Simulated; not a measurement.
# Te₂W: an internal coordinate against the cell, part 2 of 4

How does the energy of Te₂W (P-6m2, No. 187; 3 atoms in the cell) change over two coordinates at once? A grid of runs gives the map.

DFT PBEsol, scalar-relativistic, plane waves, PAW. Earlier steps stand in the parts before.

## Step 3: Full relaxation

The input, input.yaml:

```yaml
crystal:
  lattice:
    - [3.560595159, 0.0, 0.0]
    - [-1.7802975795, 3.0835658603, 0.0]
    - [0.0, 0.0, 17.38239018]
  atoms:
    - { symbol: Te, position: [0.33333333, 0.66666667, 0.89683313] }
    - { symbol: Te, position: [0.33333333, 0.66666667, 0.10316687] }
    - { symbol: W, position: [0.0, 0.0, 0.0] }
basis:
  ecutwfc: 420
kpoints:
  mp_grid: { grid: [9, 9, 2] }
hamiltonian:
  xc: pbesol
  pseudopotentials: { kind: paw, paw: { folder: soft_1 } }
scf:
  occupations: { method: gaussian, width: 0.02 }
output:
  forces: true
  stress: true
  eigenvalues: true
relax:
  adjacent_minimum: "off"
  f_tol: 0.005
  max_steps: 80
  cell: { stress_tol: 0.05 }
```

On the command line:

```bash
$ dft run input.yaml --threads 1 --pin off --max-ram 2048MiB --backend cpu --events-out ev --progress --plain --runs-dir out
```

The program printed:

```text
Warning: <dir> the record states the generating functional pbe (its physics header spells it `PBE`), which answers neither for hamiltonian.xc's functional nor for the pbesol family's — results may be inconsistent (PPs are generated against a specific XC)
Warning: <dir> the record states the generating functional pbe (its physics header spells it `PBE`), which answers neither for hamiltonian.xc's functional nor for the pbesol family's — results may be inconsistent (PPs are generated against a specific XC)
Warning: RAYON_NUM_THREADS=1 ignored (pool sized by the plan → 1); use --threads N
Engine: dft, aarch64-unknown-linux-gnu
Pseudopotentials: kind: paw
Pseudopotential: Te, paw, valence charge 16, recommended cutoff 420 eV (normal), <dir>
Pseudopotential: W, paw, valence charge 14, recommended cutoff 420 eV (normal), <dir>
Functional definition: PBEsol
  exchange = pbesol_x
  correlation = pbesol_c
Crystal: 3 atoms, lattice volume = 190.847 Å³
Basis set: ecut = 420 eV, 3677 PW (Γ), exchange–correlation on 48×48×240 points (8 copies of the dense FFT grid, shifted against one another)
Bands: 28, of which v1, the nominal top of the filled ones, is band 23 counted from 1 (22 counted from 0)
Symmetry: 12 space group operations
Space group: P-6m2 (ITA 187), of the structure as read, at distance tolerance 5.8e-5 Å
k-points: 24 of 162 (time reversal used)
Non-local potential: Te, projectors of the file, l = 0: 2, l = 1: 2, l = 2: 2, l = 3: 1
Non-local potential: W, projectors of the file, l = 0: 3, l = 1: 2, l = 2: 2, l = 3: 1
PAW form: soft (Blöchl's): semilocal exchange-correlation on the pseudo side does not see the compensation charge
PAW frozen core: Te, regenerated for the run's functional, and the local potential with it (the file was generated under x = pbe(κ = 0.804, μ = 0.2195149727645171), c = pbe(β = 0.06672455060314922))
PAW frozen core: W, regenerated for the run's functional, and the local potential with it (the file was generated under x = pbe(κ = 0.804, μ = 0.2195149727645171), c = pbe(β = 0.06672455060314922))
PAW one-centre angular grid: Te, 590 points (default); XC on 64 Gauss nodes
PAW one-centre angular grid: W, 590 points (default); XC on 64 Gauss nodes
Initial density: superposition of atomic densities (neutral atoms: chi_scale 0, normalization atom)
Initial wavefunctions: pseudopotential atomic-orbital guess
Functional: x = pbesol(κ = 0.804, μ = 0.12345679012345678), c = pbesol(β = 0.046)
SCF iter   1: F=—  HF=-24061.379054 eV  |F-HF|=—  |Δ(HF+E_count)|=         —  Δρ=1.86e-2  dr2=2.25e0  ethr=3.10e-3  ⟨swp⟩=10.9  Hψ=3735  notcnv=0
preconditioner: auto → Resta (q_TF=auto, 2.152 Å⁻¹)  ε∞=3.2  [insulator: Δε(μ)=0.796 eV  Ē_g=7.635 eV  σ=0.020 eV  W_gap=1.00  n_scr=28 (ndim 8)  ℏωp=11.4 eV  f_vac=0.571  D(μ)=0.00/eV (n_scr^D=0)  ε∞_Penn≈3.2  vacuum switching on, ρ_ref=4.2e-3 e/Å³]
SCF iter   2: F=—  HF=-24061.058198 eV  |F-HF|=—  |Δ(HF+E_count)|=   3.21e-1  Δρ=1.41e-2  dr2=6.01e-1  ethr=3.10e-3  ⟨swp⟩=3.0  Hψ=1106  notcnv=0  defer=24
SCF iter   3: F=—  HF=-24060.974376 eV  |F-HF|=—  |Δ(HF+E_count)|=   8.38e-2  Δρ=6.00e-3  dr2=1.83e-1  ethr=1.31e-3  ⟨swp⟩=2.9  Hψ=953  notcnv=0  defer=24
SCF iter   4: F=—  HF=-24060.946658 eV  |F-HF|=—  |Δ(HF+E_count)|=   2.77e-2  Δρ=2.17e-3  dr2=1.59e-2  ethr=3.98e-4  ⟨swp⟩=2.1  Hψ=962  notcnv=0  defer=24
SCF iter   5: F=—  HF=-24060.944250 eV  |F-HF|=—  |Δ(HF+E_count)|=   2.41e-3  Δρ=4.66e-4  dr2=8.87e-4  ethr=3.45e-5  ⟨swp⟩=2.1  Hψ=953  notcnv=0  defer=24
SCF iter   6: F=—  HF=-24060.944432 eV  |F-HF|=—  |Δ(HF+E_count)|=   1.82e-4  Δρ=7.17e-5  dr2=6.38e-5  ethr=1.93e-6  ⟨swp⟩=2.0  Hψ=837  notcnv=0  defer=24
SCF iter   7: F=—  HF=-24060.944468 eV  |F-HF|=—  |Δ(HF+E_count)|=   3.60e-5  Δρ=3.36e-5  dr2=3.25e-6  ethr=1.39e-7  ⟨swp⟩=2.2  Hψ=870  notcnv=0  defer=24
SCF iter   8: F=—  HF=-24060.944468 eV  |F-HF|=—  |Δ(HF+E_count)|=   7.57e-8  Δρ=7.46e-6  dr2=1.90e-7  ethr=7.06e-9  ⟨swp⟩=2.3  Hψ=1115  notcnv=0  defer=24
SCF iter   9: F=-24060.944468 eV  HF=-24060.944468 eV  |F-HF|=8.96e-9  |Δ(HF+E_count)|=   6.14e-8  Δρ=2.10e-6  dr2=1.30e-8  ethr=2.17e-10  ⟨swp⟩=13.8  Hψ=3420  notcnv=0
SCF 1 converged in 9 iterations: F = -24060.944468 eV  dr2 = 1.30e-8
relax step   1: F+E_penalty+E_count = -24060.94446809 eV  Δ(F+E_penalty+E_count) = +0.000e0 eV  max|allowed force component| = 1.270e-1 eV/Å  Δτ_max = 0.0000 Å  P = -0.975 GPa  Ω = 190.847 Å³  (9 SCF iters, dr2 threshold 1.00e-7 eV, accepted)
Crystal: 3 atoms, lattice volume = 178.749 Å³
Basis set: ecut = 420 eV, 3491 PW (Γ), exchange–correlation on 48×48×240 points (8 copies of the dense FFT grid, shifted against one another)
Initial density: handed on by an earlier stage of this run
Initial wavefunctions: those handed on with the density
iter 1 solved again at ethr=1.65e-4 eV; its pass at ethr=3.10e-3 eV (dr2=7.60e-2 eV) is discarded
SCF iter   1: F=—  HF=-24060.963936 eV  |F-HF|=—  |Δ(HF+E_count)|=         —  Δρ=2.75e-3  dr2=8.17e-2  ethr=1.65e-4  ⟨swp⟩=2.0  Hψ=4291  notcnv=0
preconditioner: auto → Resta (q_TF=auto, 2.176 Å⁻¹)  ε∞=3.3  [insulator: Δε(μ)=1.341 eV  Ē_g=7.803 eV  σ=0.020 eV  W_gap=1.00  n_scr=30 (ndim 8)  ℏωp=11.8 eV  f_vac=0.575  D(μ)=0.00/eV (n_scr^D=0)  ε∞_Penn≈3.3  vacuum switching on, ρ_ref=4.4e-3 e/Å³]
SCF iter   2: F=—  HF=-24060.957997 eV  |F-HF|=—  |Δ(HF+E_count)|=   5.94e-3  Δρ=2.62e-3  dr2=3.54e-2  ethr=1.65e-4  ⟨swp⟩=3.0  Hψ=1034  notcnv=0
SCF iter   3: F=—  HF=-24060.953488 eV  |F-HF|=—  |Δ(HF+E_count)|=   4.51e-3  Δρ=7.06e-4  dr2=1.28e-3  ethr=7.70e-5  ⟨swp⟩=2.8  Hψ=908  notcnv=0
SCF iter   4: F=—  HF=-24060.953310 eV  |F-HF|=—  |Δ(HF+E_count)|=   1.78e-4  Δρ=1.61e-4  dr2=5.16e-5  ethr=2.79e-6  ⟨swp⟩=2.0  Hψ=929  notcnv=0  defer=2
SCF iter   5: F=—  HF=-24060.953349 eV  |F-HF|=—  |Δ(HF+E_count)|=   3.87e-5  Δρ=3.74e-5  dr2=6.93e-6  ethr=1.12e-7  ⟨swp⟩=2.0  Hψ=873  notcnv=0  defer=2
SCF iter   6: F=—  HF=-24060.953352 eV  |F-HF|=—  |Δ(HF+E_count)|=   3.22e-6  Δρ=1.49e-5  dr2=6.36e-7  ethr=1.51e-8  ⟨swp⟩=2.0  Hψ=870  notcnv=0  defer=2
iter 7 did not close the SCF: its close was put off until two iterations running show no level that it waits for move by more than its bar (scf_convergence_deferred on its scf_iter line)
SCF iter   7: F=-24060.953352 eV  HF=-24060.953352 eV  |F-HF|=1.31e-8  |Δ(HF+E_count)|=   4.18e-7  Δρ=2.42e-6  dr2=2.28e-8  ethr=6.52e-10  ⟨swp⟩=9.0  Hψ=3261  notcnv=0
iter 8 did not close the SCF: its close was put off until two iterations running show no level that it waits for move by more than its bar (scf_convergence_deferred on its scf_iter line)
SCF iter   8: F=-24060.953352 eV  HF=-24060.953352 eV  |F-HF|=6.84e-10  |Δ(HF+E_count)|=   1.80e-8  Δρ=5.92e-7  dr2=7.02e-10  ethr=4.95e-11  ⟨swp⟩=2.1  Hψ=2178  notcnv=0
SCF iter   9: F=-24060.953352 eV  HF=-24060.953352 eV  |F-HF|=7.28e-12  |Δ(HF+E_count)|=  8.73e-10  Δρ=1.59e-7  dr2=4.77e-11  ethr=1.53e-12  ⟨swp⟩=1.3  Hψ=1948  notcnv=0
SCF 2 converged in 9 iterations: F = -24060.953352 eV  dr2 = 4.77e-11
relax step   2: F+E_penalty+E_count = -24060.95335234 eV  Δ(F+E_penalty+E_count) = -8.884e-3 eV  max|allowed force component| = 2.128e-1 eV/Å  Δτ_max = 0.0239 Å  P = +1.075 GPa  Ω = 178.749 Å³  energy of the carried Pulay correction = +1.431e-3 eV  (9 SCF iters, dr2 threshold 3.00e-7 eV, accepted)
Crystal: 3 atoms, lattice volume = 184.174 Å³
Basis set: ecut = 420 eV, 3581 PW (Γ), exchange–correlation on 48×48×240 points (8 copies of the dense FFT grid, shifted against one another)
iter 1 solved again at ethr=4.53e-5 eV; its pass at ethr=3.10e-3 eV (dr2=2.08e-2 eV) is discarded
SCF iter   1: F=—  HF=-24060.973818 eV  |F-HF|=—  |Δ(HF+E_count)|=         —  Δρ=1.46e-3  dr2=2.22e-2  ethr=4.53e-5  ⟨swp⟩=2.0  Hψ=4221  notcnv=0
preconditioner: auto → Resta (q_TF=auto, 2.165 Å⁻¹)  ε∞=3.3  [insulator: Δε(μ)=1.217 eV  Ē_g=7.660 eV  σ=0.020 eV  W_gap=1.00  n_scr=28 (ndim 8)  ℏωp=11.6 eV  f_vac=0.578  D(μ)=0.00/eV (n_scr^D=0)  ε∞_Penn≈3.3  vacuum switching on, ρ_ref=4.3e-3 e/Å³]
SCF iter   2: F=—  HF=-24060.972409 eV  |F-HF|=—  |Δ(HF+E_count)|=   1.41e-3  Δρ=1.35e-3  dr2=1.06e-2  ethr=4.53e-5  ⟨swp⟩=3.0  Hψ=1040  notcnv=0
SCF iter   3: F=—  HF=-24060.971064 eV  |F-HF|=—  |Δ(HF+E_count)|=   1.34e-3  Δρ=2.99e-4  dr2=2.46e-4  ethr=2.30e-5  ⟨swp⟩=2.1  Hψ=855  notcnv=0
SCF iter   4: F=—  HF=-24060.971071 eV  |F-HF|=—  |Δ(HF+E_count)|=   6.82e-6  Δρ=6.73e-5  dr2=9.66e-6  ethr=5.35e-7  ⟨swp⟩=2.0  Hψ=888  notcnv=0
SCF iter   5: F=—  HF=-24060.971074 eV  |F-HF|=—  |Δ(HF+E_count)|=   3.10e-6  Δρ=1.79e-5  dr2=1.19e-6  ethr=2.10e-8  ⟨swp⟩=2.0  Hψ=884  notcnv=0
SCF iter   6: F=-24060.971075 eV  HF=-24060.971074 eV  |F-HF|=5.56e-8  |Δ(HF+E_count)|=   7.54e-7  Δρ=5.07e-6  dr2=8.96e-8  ethr=6.52e-10  ⟨swp⟩=8.2  Hψ=3245  notcnv=0
SCF 3 converged in 6 iterations: F = -24060.971075 eV  dr2 = 8.96e-8
relax step   3: F+E_penalty+E_count = -24060.97107452 eV  Δ(F+E_penalty+E_count) = -1.772e-2 eV  max|allowed force component| = 5.810e-2 eV/Å  Δτ_max = 0.0039 Å  P = -0.132 GPa  Ω = 184.174 Å³  energy of the carried Pulay correction = +7.700e-4 eV  (6 SCF iters, dr2 threshold 3.00e-7 eV, accepted)
Crystal: 3 atoms, lattice volume = 184.029 Å³
iter 1 solved again at ethr=4.44e-7 eV; its pass at ethr=3.10e-3 eV (dr2=2.04e-4 eV) is discarded
SCF iter   1: F=—  HF=-24060.971362 eV  |F-HF|=—  |Δ(HF+E_count)|=         —  Δρ=2.21e-4  dr2=2.05e-4  ethr=4.44e-7  ⟨swp⟩=3.0  Hψ=3588  notcnv=0
preconditioner: auto → Resta (q_TF=auto, 2.165 Å⁻¹)  ε∞=3.3  [insulator: Δε(μ)=1.201 eV  Ē_g=7.669 eV  σ=0.020 eV  W_gap=1.00  n_scr=28 (ndim 8)  ℏωp=11.6 eV  f_vac=0.578  D(μ)=0.00/eV (n_scr^D=0)  ε∞_Penn≈3.3  vacuum switching on, ρ_ref=4.3e-3 e/Å³]
SCF iter   2: F=—  HF=-24060.971351 eV  |F-HF|=—  |Δ(HF+E_count)|=   1.18e-5  Δρ=1.31e-4  dr2=1.15e-4  ethr=4.44e-7  ⟨swp⟩=2.0  Hψ=835  notcnv=0
SCF iter   3: F=—  HF=-24060.971336 eV  |F-HF|=—  |Δ(HF+E_count)|=   1.41e-5  Δρ=5.93e-5  dr2=5.22e-6  ethr=2.51e-7  ⟨swp⟩=2.0  Hψ=767  notcnv=0
SCF iter   4: F=-24060.971335 eV  HF=-24060.971335 eV  |F-HF|=1.83e-8  |Δ(HF+E_count)|=   9.44e-7  Δρ=6.40e-6  dr2=9.19e-8  ethr=4.59e-10  ⟨swp⟩=6.2  Hψ=3457  notcnv=0
SCF 4 converged in 4 iterations: F = -24060.971335 eV  dr2 = 9.19e-8
relax step   4: F+E_penalty+E_count = -24060.97133545 eV  Δ(F+E_penalty+E_count) = -2.609e-4 eV  max|allowed force component| = 6.270e-3 eV/Å  Δτ_max = 0.0037 Å  P = +0.005 GPa  Ω = 184.029 Å³  energy of the carried Pulay correction = +7.873e-4 eV  (4 SCF iters, dr2 threshold 2.11e-7 eV, accepted)
Crystal: 3 atoms, lattice volume = 183.971 Å³
iter 1 solved again at ethr=2.02e-9 eV; its pass at ethr=3.10e-3 eV (dr2=9.31e-7 eV) is discarded
SCF iter   1: F=—  HF=-24060.971344 eV  |F-HF|=—  |Δ(HF+E_count)|=         —  Δρ=2.31e-5  dr2=1.10e-6  ethr=2.02e-9  ⟨swp⟩=3.8  Hψ=4164  notcnv=0
preconditioner: auto → Resta (q_TF=auto, 2.166 Å⁻¹)  ε∞=3.3  [insulator: Δε(μ)=1.206 eV  Ē_g=7.670 eV  σ=0.020 eV  W_gap=1.00  n_scr=28 (ndim 8)  ℏωp=11.6 eV  f_vac=0.577  D(μ)=0.00/eV (n_scr^D=0)  ε∞_Penn≈3.3  vacuum switching on, ρ_ref=4.3e-3 e/Å³]
SCF iter   2: F=—  HF=-24060.971347 eV  |F-HF|=—  |Δ(HF+E_count)|=   2.93e-6  Δρ=1.07e-5  dr2=1.88e-7  ethr=2.02e-9  ⟨swp⟩=2.0  Hψ=830  notcnv=0
SCF iter   3: F=—  HF=-24060.971347 eV  |F-HF|=—  |Δ(HF+E_count)|=   2.12e-8  Δρ=4.12e-6  dr2=7.41e-8  ethr=4.10e-10  ⟨swp⟩=3.0  Hψ=1222  notcnv=0
SCF iter   4: F=—  HF=-24060.971347 eV  |F-HF|=—  |Δ(HF+E_count)|=   7.15e-9  Δρ=1.74e-6  dr2=9.66e-9  ethr=1.61e-10  ⟨swp⟩=2.0  Hψ=773  notcnv=0
SCF iter   5: F=-24060.971347 eV  HF=-24060.971347 eV  |F-HF|=2.55e-10  |Δ(HF+E_count)|=  4.00e-10  Δρ=4.61e-7  dr2=7.37e-10  ethr=5.34e-12  ⟨swp⟩=5.8  Hψ=2650  notcnv=0
SCF 5 converged in 5 iterations: F = -24060.971347 eV  dr2 = 7.37e-10
relax step   5: F+E_penalty+E_count = -24060.97134709 eV  Δ(F+E_penalty+E_count) = -1.164e-5 eV  max|allowed force component| = 1.907e-5 eV/Å  Δτ_max = 0.0006 Å  P = +0.000 GPa  Ω = 183.971 Å³  energy of the carried Pulay correction = +7.942e-4 eV  (5 SCF iters, dr2 threshold 2.46e-9 eV, accepted)
Initial wavefunctions: pseudopotential atomic-orbital guess (no wavefunctions were taken with the density)
iter 1 solved again at ethr=5.64e-7 eV; its pass at ethr=3.10e-3 eV (dr2=2.60e-4 eV) is discarded
SCF iter   1: F=—  HF=-24060.970555 eV  |F-HF|=—  |Δ(HF+E_count)|=         —  Δρ=3.40e-5  dr2=4.51e-7  ethr=5.64e-7  ⟨swp⟩=4.1  Hψ=5816  notcnv=0
eigensolver tolerance schedule: the retry pair's looser diagonalisation over-reported the residual by 574.61 of it (diagonalisation noise at 0.12 of the residual, at the tolerance the schedule requests for it); recorded, not acted on — ethr = c·dr2/N_el stays at c = 1.0e-1
SCF iter   2: F=—  HF=-24060.970579 eV  |F-HF|=—  |Δ(HF+E_count)|=   2.41e-5  Δρ=1.64e-5  dr2=7.92e-8  ethr=9.80e-10  ⟨swp⟩=3.0  Hψ=1366  notcnv=0
SCF iter   3: F=—  HF=-24060.970579 eV  |F-HF|=—  |Δ(HF+E_count)|=   7.98e-8  Δρ=3.36e-6  dr2=6.28e-9  ethr=1.72e-10  ⟨swp⟩=2.9  Hψ=1292  notcnv=0
SCF iter   4: F=—  HF=-24060.970579 eV  |F-HF|=—  |Δ(HF+E_count)|=   4.89e-9  Δρ=9.76e-7  dr2=5.36e-9  ethr=1.36e-11  ⟨swp⟩=3.0  Hψ=1261  notcnv=0
SCF iter   5: F=—  HF=-24060.970579 eV  |F-HF|=—  |Δ(HF+E_count)|=  5.53e-10  Δρ=3.01e-7  dr2=2.23e-10  ethr=1.17e-11  ⟨swp⟩=2.0  Hψ=762  notcnv=0
SCF iter   6: F=-24060.970579 eV  HF=-24060.970579 eV  |F-HF|=1.82e-11  |Δ(HF+E_count)|=  7.28e-12  Δρ=7.69e-8  dr2=6.88e-12  ethr=1.00e-12  ⟨swp⟩=7.3  Hψ=3990  notcnv=0
SCF 6 converged in 6 iterations: F = -24060.970579 eV  dr2 = 6.88e-12
relax step   6: F+E_penalty+E_count = -24060.97057945 eV  Δ(F+E_penalty+E_count) = +7.676e-4 eV  max|allowed force component| = 2.144e-4 eV/Å  Δτ_max = 0.0000 Å  P = -0.001 GPa  Ω = 183.971 Å³  stress off target by 1.67e-3 GPa  SCF on the basis re-selected at this cell (its energy is not comparable with the rows above)  (6 SCF iters)
basis re-selected at this cell: Δ(F+E_penalty+E_count) = +7.676e-4 eV, ΔP = -0.001 GPa vs the last step (what re-selecting the basis moved, of the pressure what is left beyond the Pulay correction that the steps carried, after the strain that the cell walked since its last selection, with what the two solves' SCF thresholds leave and, on support functions, any second-order correction that the steps lacked; it is no measure of the basis error at this ecutwfc). This SCF's stress stands 1.67e-3 GPa from its target on what of the cell is left free (relax.cell.stress_tol is 5.00e-2 GPa) and its largest allowed force component is 2.14e-4 eV/Å (relax.f_tol is 5.00e-3 eV/Å): within both
SCF converged after 6 iterations
Free energy (F): -24060.970579 eV
Harris-Foulkes:  -24060.970579 eV  (|F-HF|=1.82e-11)
Internal energy: -24060.970579 eV  (E = F + TS)
E sigma→0 (E₀):  -24060.970579 eV
Fermi energy:    2.940960 eV
--- Per-component energies (eV) ---
  E_band       = -1081.441809
  E_kinetic    = 769.809266
  E_local      = -27951.728110  (includes V_loc(G=0)·N_el)
  E_nonlocal   = 115.837689
  E_hartree    = 13690.191984
  E_xc         = -509.256293
  E_vxc        = -435.448151  (∫ρ·V_xc dr)
  E_paw        = -17640.504745  (= ΣΔE_a)
  E_vpaw       = -960.296994  (= ΣTr[D̂ρ^β])
  E_aug_tail   = 0.000315  (compensation charges beyond the density's cutoff)
  E_ewald      = 7463.707834
  E_core_change = 0.971480  (= ΣΔE_core)
  E_smearing   = -0.000000  (= −TS)
  E_closure    = -0.000000  (closes the sum)
  Σ components = -24060.970579   (vs F -24060.970579, Δ=0.00e0)
--- Forces (eV/Å), atoms counted from 1 ---
  atom   1  Te    -0.00000000    -0.00000000    -0.00021439
  atom   2  Te    -0.00000000    -0.00000000     0.00021439
  atom   3  W      0.00000000     0.00000000     0.00000000
  max |Σ_I F_I| component: 1.39e-16 eV/Å
--- Stress (GPa, compression-positive) ---
       -0.001665       0.000000       0.000000
        0.000000      -0.001665      -0.000000
        0.000000      -0.000000       0.000558
  P = ⅓ Tr σ = -0.0009 GPa (-0.009 kbar)
--- Band table (eV; the first three rows and the last of 24) ---
  k-point 0: bands = ["-71.4546", "-35.7065", "-35.6527", "-35.6527", "-34.1938", "-34.1938", "-34.1809", "-34.1809", "-34.1308", "-34.1308", "-34.1220", "-34.1158", "-34.1158", "-34.1127", "-10.8958", "-9.6963", "-3.4168", "0.2373", "0.5478", "0.5478", "1.4969", "1.4969", "1.7132", "5.6021", "5.6021", "5.8927", "5.8927", "6.3322"]
  k-point 1: bands = ["-71.4546", "-35.7065", "-35.6527", "-35.6527", "-34.1938", "-34.1938", "-34.1809", "-34.1809", "-34.1308", "-34.1308", "-34.1220", "-34.1158", "-34.1158", "-34.1128", "-10.8958", "-9.6963", "-3.4168", "0.2373", "0.5478", "0.5478", "1.4969", "1.4969", "1.7133", "5.6022", "5.6022", "5.8927", "5.8927", "6.4503"]
  k-point 2: bands = ["-71.4542", "-35.7090", "-35.6648", "-35.6564", "-34.1912", "-34.1911", "-34.1824", "-34.1793", "-34.1310", "-34.1284", "-34.1224", "-34.1156", "-34.1145", "-34.1113", "-10.7068", "-9.5732", "-3.2013", "-0.0041", "0.0752", "0.7044", "1.2375", "1.4635", "1.7022", "4.9450", "5.0294", "5.5290", "5.8012", "6.6533"]
  k-point 23: bands = ["-71.4502", "-35.7365", "-35.7299", "-35.7218", "-34.1815", "-34.1800", "-34.1776", "-34.1657", "-34.1377", "-34.1374", "-34.1035", "-34.1012", "-34.0989", "-34.0955", "-8.2374", "-8.0299", "-2.7885", "-2.5608", "-1.8660", "-0.9667", "-0.8689", "0.4077", "2.3381", "3.5438", "4.3806", "5.3411", "6.5741", "7.0558"]
--- Relaxed structure (5 steps of the walk, 5 accepted, 1 SCFs on fresh bases) ---
  F+E_penalty+E_count = -24060.97057945 eV   max|allowed force component| = 2.144e-4 eV/Å   (the final SCF, on the basis selected at the relaxed cell)
  cell:  # Å, volume = 183.9708 Å³
    - [3.4953666648218373, -3.620908805363345e-18, 1.1882700373607526e-18]
    - [-1.7476833324109187, 3.027076327276998, -5.941350186803763e-19]
    - [5.800989021835752e-18, 1.938207568677797e-34, 17.387323728572273]
  atoms:
    - { symbol: Te, position: [0.33333333333333337, 0.6666666666666666, 0.8958570234950574] }
    - { symbol: Te, position: [0.33333333333333337, 0.6666666666666666, 0.1041429765049425] }
    - { symbol: W, position: [3.7007434429898756e-17, 3.289549685743081e-17, 3.2316014155479265e-36] }
```

Wall time 67 s (1 thread of Arm Neoverse V1, shared host); peak memory 0.43 GiB.

Relaxation path:

| step | energy from step 1 (eV/cell) | largest force component (eV/Å) | pressure (GPa) | volume (Å³) |
| --- | --- | --- | --- | --- |
| 1 | 0.0000 | 0.1270 | -0.98 | 190.85 |
| 2 | -0.0089 | 0.2128 | 1.07 | 178.75 |
| 3 | -0.0266 | 0.0581 | -0.13 | 184.17 |
| 4 | -0.0269 | 0.0063 | 0.00 | 184.03 |
| 5 | -0.0269 | 0.0000 | 0.00 | 183.97 |
| 6 | -0.0261 | 0.0002 | 0.00 | 183.97 |

Step 1 is the start. Step 6 repeats the geometry before it on a plane-wave basis chosen anew for that cell, so its energy need not be comparable with the rows above.

|  | before | after | change |
| --- | --- | --- | --- |
| a (Å) | 3.561 | 3.495 | -1.8 % |
| b (Å) | 3.561 | 3.495 | -1.8 % |
| c (Å) | 17.382 | 17.387 | 0.0 % |
| volume (Å³/atom) | 63.62 | 61.32 | -3.6 % |
| shortest distance (Å) | 2.728 | 2.711 | -0.6 % |
| space group (0.01 Å) | P-6m2 | P-6m2 | same |

The run keeps the 12 symmetry operations of the start, so it could not have lowered the symmetry.

(Part 2 of 4 ends here.)
